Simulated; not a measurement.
The system is Mg3Fe.

```
Fe Mg
1.0
     2.93339    0.00000    0.00000
     0.00000    4.66957    0.00000
     0.00000    0.00000    5.14882
Fe Mg
1 3
Direct
  0.00000 0.00000 0.15881
  0.00000 0.50000 0.85784
  0.50000 0.50000 0.32017
  0.50000 0.00000 0.66317
```

The cell comes from a database or a generator and needn't be the stable form of this composition.

Base run:

* Program: an electronic-structure code
* Functional: PBE
* Potentials or basis: built-in PAW
* Cutoff: 420 eV (not typed: the program's choice for these potentials)
* k mesh: 9 × 6 × 5
* Occupations: fermi-dirac, width 0.05 eV
* Spin: collinear spin, random start
* Starting moments: [-1.67, 0.0, 0.0, 0.0] μB

Its results: band gap on the k mesh none (metal or under the smearing width); pressure 3.1 GPa; largest force 0.162 eV/Å.

Task: The run is repeated on the same cell with these changes: spin from collinear spin, random start to no spin polarisation. What comes out?

Result: Band gap on the k mesh none (metal or under the smearing width); pressure -0.2 GPa; largest force 0.073 eV/Å.

Of two timed runs behind this (PBE single point; inputs of 4 atoms), the shorter took 6.1 s of wall time and the longer 19 s, on 2 threads of Arm Neoverse V1. The hosts were shared with other jobs. The program was a development build.
